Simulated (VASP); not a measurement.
# AgO (F-43m) in VASP: reference runs

Aim: a first look at AgO with PBE, on the cell as given and on a disturbed one.

Everything below comes from runs of VASP 6.6.1. Logs are shortened: lines on timing, memory, paths and dates and some standing lists are left out, and cuts for length are marked.

## Step 1: The structure

Symmetry: F-43m, No. 216, cubic system. The conventional cell has a = 4.816 Å, b = 4.816 Å, c = 4.816 Å, α = 90.00°, β = 90.00°, γ = 90.00°. Ag (site symmetry -43m) has 4 O at 2.09 Å as nearest neighbours. Around O (site symmetry -43m) lie 4 Ag at 2.09 Å.

## Step 2: Single point, PBE

Input file INCAR:

```
SYSTEM = AgO
  ALGO = Normal
  EDIFF = 1E-7
  ENCUT = 520
  GGA = PE
  ISIF = 2
  ISMEAR = -1
  LASPH = .TRUE.
  LCHARG = .FALSE.
  LREAL = .FALSE.
  LWAVE = .FALSE.
  NBANDS = 16
  NELM = 80
  PREC = Accurate
  SIGMA = 0.05
```

Input file KPOINTS:

```
k-points
0
G
  10 10 10
  0 0 0
```

Input file POSCAR:

```
AgO
1.0
    0.0000000000      2.4080000000      2.4080000000
    2.4080000000      0.0000000000      2.4080000000
    2.4080000000      2.4080000000      0.0000000000
Ag O
1 1
Direct
    0.0000000000      0.0000000000      0.0000000000
    0.7500000000      0.7500000000      0.7500000000
```

Potentials or basis: VASP PAW PBE potentials, release 64 (Ag, O).

The run is started by

```sh
> cat potpaw_PBE.64/Ag/POTCAR potpaw_PBE.64/O/POTCAR > POTCAR
> mpirun -np 1 vasp_std > vasp.out
```

OUTCAR:

```text
SYSTEM = AgO
   EDIFF = 1E-7
   ENCUT = 520
   GGA = PE
   ISIF = 2
   ISMEAR = -1
   LASPH = .TRUE.
   LREAL = .FALSE.
   NELM = 80
   PREC = Accurate

 ion  position               nearest neighbor table
   1  0.000  0.000  0.000-   2 2.09   2 2.09   2 2.09   2 2.09
   2  0.750  0.750  0.750-   1 2.09   1 2.09   1 2.09   1 2.09

  LATTYP: Found a face centered cubic cell.
 ALAT       =     4.8160000000

  Lattice vectors:

 A1 = (   0.0000000000,   2.4080000000,   2.4080000000)
 A2 = (   2.4080000000,   0.0000000000,   2.4080000000)
 A3 = (   2.4080000000,   2.4080000000,   0.0000000000)

Analysis of symmetry for initial positions (statically):
=====================================================================
 Subroutine PRICEL returns:
 Original cell was already a primitive cell.

 Routine SETGRP: Setting up the symmetry group for a
 face centered cubic supercell.

 Subroutine GETGRP returns: Found 24 space group operations
 (whereof 24 operations were pure point group operations)
 out of a pool of 48 trial point group operations.

The static configuration has the point symmetry T_d .

Analysis of symmetry for dynamics (positions and initial velocities):
=====================================================================
 Subroutine PRICEL returns:
 Original cell was already a primitive cell.

 Routine SETGRP: Setting up the symmetry group for a
 face centered cubic supercell.

 Subroutine GETGRP returns: Found 24 space group operations
 (whereof 24 operations were pure point group operations)
 out of a pool of 48 trial point group operations.

The dynamic configuration has the point symmetry T_d .

 Subroutine INISYM returns: Found 24 space group operations
 (whereof 24 operations are pure point group operations),
 and found     1 'primitive' translations

----------------------------------------------------------------------------------------

                                     Primitive cell

  volume of cell :      27.9254

  direct lattice vectors                    reciprocal lattice vectors
     0.000000000  2.408000000  2.408000000    -0.207641196  0.207641196  0.207641196
     2.408000000  0.000000000  2.408000000     0.207641196 -0.207641196  0.207641196
     2.408000000  2.408000000  0.000000000     0.207641196  0.207641196 -0.207641196

  length of vectors
     3.405426258  3.405426258  3.405426258     0.359645101  0.359645101  0.359645101

  position of ions in fractional coordinates (direct lattice)
     0.000000000  0.000000000  0.000000000
     0.750000000  0.750000000  0.750000000

  ion indices of the primitive-cell ions
   primitive index   ion index
                 1           1
                 2           2

----------------------------------------------------------------------------------------

 KPOINTS: k-points

Automatic generation of k-mesh.
 Grid dimensions read from file:
 generate k-points for:   10   10   10

 Generating k-lattice:

  Cartesian coordinates                     Fractional coordinates (reciprocal lattice)
    -0.020764120  0.020764120  0.020764120     0.100000000  0.000000000  0.000000000
     0.020764120 -0.020764120  0.020764120     0.000000000  0.100000000  0.000000000
     0.020764120  0.020764120 -0.020764120     0.000000000  0.000000000  0.100000000

  Length of vectors
     0.035964510  0.035964510  0.035964510

  Shift w.r.t. Gamma in fractional coordinates (k-lattice)
     0.000000000  0.000000000  0.000000000

 Subroutine IBZKPT returns following result:
 ===========================================

 Found     47 irreducible k-points:

 Following reciprocal coordinates:
            Coordinates               Weight
  0.000000  0.000000  0.000000      1.000000
  0.100000  0.000000  0.000000      8.000000
  0.200000  0.000000  0.000000      8.000000
  0.300000  0.000000  0.000000      8.000000
  0.400000  0.000000  0.000000      8.000000
  0.500000  0.000000  0.000000      4.000000
[... 39 lines left out ...]
 -0.300000  0.400000  0.200000     24.000000
 -0.300000  0.500000  0.200000     12.000000
   k-points           NKPTS =     47   k-points in BZ     NKDIM =     47   number of bands    NBANDS=     16
   number of dos      NEDOS =    301   number of ions     NIONS =      2
   total plane-waves  NPLWV =  21952
   dimension x,y,z NGX =    28 NGY =   28 NGZ =   28
   dimension x,y,z NGXF=    56 NGYF=   56 NGZF=   56
   ions per type =               1   1
   NGX,Y,Z   is equivalent  to a cutoff of  13.67, 13.67, 13.67 a.u.
   NGXF,Y,Z  is equivalent  to a cutoff of  27.34, 27.34, 27.34 a.u.
 SYSTEM =  AgO
   PREC   = accura    normal or accurate (medium, high low for compatibility)
   ISTART =      0    job   : 0-new  1-cont  2-samecut
   ICHARG =      2    charge: 1-file 2-atom 10-const
   ISPIN  =      1    spin polarized calculation?
   LNONCOLLINEAR =      F non collinear calculations
   LSORBIT =      F    spin-orbit coupling
   LASPH  =      T    aspherical Exc in radial PAW
   ENCUT  =  520.0 eV  38.22 Ry    6.18 a.u.   6.33  6.33  6.33*2*pi/ulx,y,z
   NELM   =     80;   NELMIN=  2; NELMDL= -5     # of ELM steps
   EDIFF  = 0.1E-06   stopping-criterion for ELM
   LREAL  =      F    real-space projection
   EDIFFG = 0.1E-05   stopping-criterion for IOM
   NSW    =      0    number of steps for IOM
   IBRION =     -1    ionic relax: 0-MD 1-quasi-New 2-CG
   NFREE  =      0    steps in history (QN), initial steepest desc. (CG)
   ISIF   =      2    stress and relaxation
   ISYM   =      2    0-nonsym 1-usesym 2-fastsym
   POTIM  = 0.5000    time-step for ionic-motion
   TEBEG  =    0.0;   TEEND  =   0.0 temperature during run
   PSTRESS=    0.0 pullay stress
   NELECT =      17.0000    total number of electrons
   NUPDOWN=      -1.0000    fix difference up-down
   EMIN   =  10.00;   EMAX   =-10.00  energy-range for DOS
   EFERMI =   0.00;   METHOD = LEGACY
   ISMEAR =    -1;   SIGMA  =   0.05  broadening in eV -4-tet -1-fermi 0-gaus
   EFERMI_NEDOS =   21; number of points for ismear=-14 and -15
   IALGO  =     38    algorithm
   IMIX   =      4    mixing-type and parameters
     AMIX     =   0.40;   BMIX     =  1.00
     AMIX_MAG =   1.60;   BMIX_MAG =  1.00
  volume/ion in A,a.u.               =      13.96        94.22
  Fermi-wavevector in a.u.,A,eV,Ry     =   1.387473  2.621944 26.192336  1.925082
  Thomas-Fermi vector in A             =   2.511691
   LORBIT       =      0    0 simple, 1 ext, 2 COOP (PROOUT), +10 PAW based schemes
   GGA     = PE    functional components
   LHFCALC =     F    Hartree Fock is set to
   AEXX    =    0.0000 exact exchange contribution
   IVDW    =     0    specifies the selected vdW correction
   LEPSILON=     F    determine dielectric tensor
   LRPA    =     F    only Hartree local field effects (RPA)
 non-spin polarized calculation
  energy-cutoff  :      520.00
  volume of cell :       27.93
 maximum number of plane-waves:       763
 NGX is ok and might be reduce to    28
   NGX = 13   NGY = 13   NGZ = 13

 number of electron      16.9999997 magnetization

 Free energy of the ion-electron system (eV)
  ---------------------------------------------------
  ext. energy  EPLUGINS =         0.00000000
  ---------------------------------------------------
  free energy    TOTEN  =        -7.09399898 eV

  energy without entropy =       -7.07475532  energy(sigma->0) =       -7.08437715

 E-fermi :   4.9785     XC(G=0): -11.0086

 val. band max:        4.9525702739   @ k =   0.3000   0.2000   0.1000
 cond. band min:       4.9830902915   @ k =  -0.2000   0.3000   0.1000
 fundamental gap:      0.0305200176
 Fermi energy:         4.9785314309

 k-point     1 :       0.0000    0.0000    0.0000
  band No.  band energies     occupation
      1     -13.4684      2.00000
      2      -1.0673      2.00000
      3      -1.0673      2.00000
      4      -1.0673      2.00000
      5       1.6991      2.00000
      6       1.6991      2.00000
[... 8 lines left out ...]
     15      24.7608      0.00000
     16      24.7608      0.00000

 k-point     2 :       0.1000    0.0000    0.0000
  band No.  band energies     occupation
      1     -13.4331      2.00000
      2      -1.0931      2.00000
      3      -1.0189      2.00000
      4      -1.0189      2.00000
      5       1.6852      2.00000
      6       1.6852      2.00000
[... 8 lines left out ...]
     15      24.4050      0.00000
     16      24.4050      0.00000

 k-point     3 :       0.2000    0.0000    0.0000
  band No.  band energies     occupation
      1     -13.3420      2.00000
      2      -1.0888      2.00000
      3      -0.8982      2.00000
      4      -0.8982      2.00000
      5       1.6739      2.00000
      6       1.6739      2.00000
[... 8 lines left out ...]
     15      24.0273      0.00000
     16      24.0273      0.00000

 k-point     4 :       0.3000    0.0000    0.0000
  band No.  band energies     occupation
      1     -13.2312      2.00000
      2      -0.9180      2.00000
      3      -0.7659      2.00000
      4      -0.7659      2.00000
      5       1.7232      2.00000
      6       1.7232      2.00000
[... 8 lines left out ...]
     15      24.3155      0.00000
     16      24.3155      0.00000
[... 628 lines left out ...]
 k-point    38 :      -0.4000    0.3000    0.1000
  band No.  band energies     occupation
      1     -13.0401      2.00000
      2      -0.8317      2.00000
      3      -0.2875      2.00000
      4       0.2490      2.00000
      5       1.5732      2.00000
      6       1.9368      2.00000
[... 8 lines left out ...]
     15      25.8157      0.00000
     16      27.5667      0.00000

 k-point    39 :      -0.3000    0.3000    0.1000
  band No.  band energies     occupation
      1     -13.0507      2.00000
      2      -0.7553      2.00000
      3      -0.3877      2.00000
      4       0.1526      2.00000
      5       1.5814      2.00000
      6       1.7926      2.00000
[... 8 lines left out ...]
     15      25.0689      0.00000
     16      27.9635      0.00000

 k-point    40 :      -0.2000    0.3000    0.1000
  band No.  band energies     occupation
      1     -13.1021      2.00000
      2      -0.8035      2.00000
      3      -0.5582      2.00000
      4      -0.2398      2.00000
      5       1.5814      2.00000
      6       1.9068      2.00000
[... 8 lines left out ...]
     15      24.7580      0.00000
     16      27.7528      0.00000

 [... further k-points ...]
[... 5 lines left out ...]
  --------------------------------------------------------------------------------------
  -------------------------------------------------------------------------------------
  Total        3.1152678      3.1152678      3.1152678      0.0000000      0.0000000      0.0000000
  in kB      178.7337306    178.7337306    178.7337306      0.0000000      0.0000000      0.0000000
  external PRESSURE =     178.7337306 kB  Pullay stress =       0.0000000 kB

 VOLUME and BASIS-vectors are now :
 -----------------------------------------------------------------------------
  energy-cutoff  :      520.00
  volume of cell :       27.93
      direct lattice vectors                 reciprocal lattice vectors
     0.000000000  2.408000000  2.408000000    -0.207641196  0.207641196  0.207641196
     2.408000000  0.000000000  2.408000000     0.207641196 -0.207641196  0.207641196
     2.408000000  2.408000000  0.000000000     0.207641196  0.207641196 -0.207641196

 POSITION                                       TOTAL-FORCE (eV/Angst)
 -----------------------------------------------------------------------------------
      0.00000      0.00000      0.00000        -0.000000     -0.000000     -0.000000
      3.61200      3.61200      3.61200         0.000000      0.000000      0.000000
 -----------------------------------------------------------------------------------
    total drift:                               -0.000000     -0.000000     -0.000000

  FREE ENERGIE OF THE ION-ELECTRON SYSTEM (eV)
  ---------------------------------------------------
  free  energy   TOTEN  =        -7.0939989843 eV

  energy  without entropy=       -7.0747553158  energy(sigma->0) =       -7.08437715
```

Wall time 21 s (1 thread of Intel Xeon Platinum 8488C (Sapphire Rapids), shared host); peak memory 0.16 GiB.

Results:

| Quantity | Value |
| --- | --- |
| Free energy | -7.0940 eV |
| Pressure | 17.9 GPa |
| Band gap on the k mesh | none (metal or under the smearing width) |

Caveat: so large a pressure means that the cell lies far from this level's equilibrium, or that cutoff or potentials fall short; an odd number of electrons without spin polarisation forces a metal; a magnetic or distorted state may lie lower.

(Continued in part 2 of 2.)
